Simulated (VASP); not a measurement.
HfS, 2 atoms in the cell. It takes space group P-6m2 (No. 187, hexagonal). Conventional cell: a = 3.385 Å, b = 3.385 Å, c = 3.429 Å, α = 90.00°, β = 90.00°, γ = 120.00°. Around Hf (site symmetry -6m2) lie 6 S at 2.60 Å. S (site symmetry -6m2) is surrounded by 6 Hf at 2.60 Å. The cell comes from a database or a generator and needn't be the stable form of this composition.

| Item | Value |
| --- | --- |
| Program | VASP 6.6.1 |
| Task | single point |
| Functional | PBEsol |
| Potentials or basis | VASP PAW PBE potentials, release 64 (Hf_pv, S) |
| Cutoff | 520 eV |
| k mesh | 6 × 6 × 6 |
| Occupations | gaussian, width 0.1 eV |
| Spin | no spin polarisation |
| Dipole correction | no |
| Further INCAR settings | ALGO = Normal; EDIFF = 1e-06; NBANDS = 15 |

Potentials or basis: VASP PAW PBE potentials, release 64 (Hf_pv, S).

The run is started by

```sh
$ cat potpaw_PBE.64/Hf_pv/POTCAR potpaw_PBE.64/S/POTCAR > POTCAR
$ mpirun -np 1 vasp_std > vasp.out
```

Hardware: 1 thread of AMD EPYC 9R45 96-Core Processor (Zen 5) (shared host).

How long does it take, and how much memory?

It took 10 s on 1 thread of AMD EPYC 9R45 96-Core Processor (Zen 5), on a shared host, peak memory 0.13 GiB. Counts: scf iterations 13, k points 28.
